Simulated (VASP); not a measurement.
TiS, 8 atoms in the cell. The cell holds a slab with vacuum, 8 atoms: a = 3.267 Å, b = 3.267 Å, c = 26.260 Å, α = 90.00°, β = 90.00°, γ = 120.00°. 

- Program: VASP 6.6.1
- Task: work function
- Functional: LDA
- Potentials or basis: VASP PAW LDA potentials, release 64 (S, Ti_sv)
- Cutoff: 520 eV
- k mesh: 7 × 7 × 1
- Occupations: fermi-dirac, width 0.05 eV
- Spin: no spin polarisation
- Dipole correction: yes
- Further INCAR settings: ALGO = Normal; EDIFF = 1e-06

Potentials or basis: VASP PAW LDA potentials, release 64 (S, Ti_sv).

Run with:

```bash
$ cat potpaw_LDA.64/S/POTCAR potpaw_LDA.64/Ti_sv/POTCAR > POTCAR
$ mpirun -np 1 vasp_std > vasp.out
```

Hardware: 1 thread of Intel(R) Xeon(R) 6975P-C (Granite Rapids), on a shared host.

How long does it take, and how much memory?

Run time: 84 s on 1 thread of Intel(R) Xeon(R) 6975P-C (Granite Rapids), on a shared host, peak memory 0.29 GiB. Counts: scf iterations 37, k points 8.
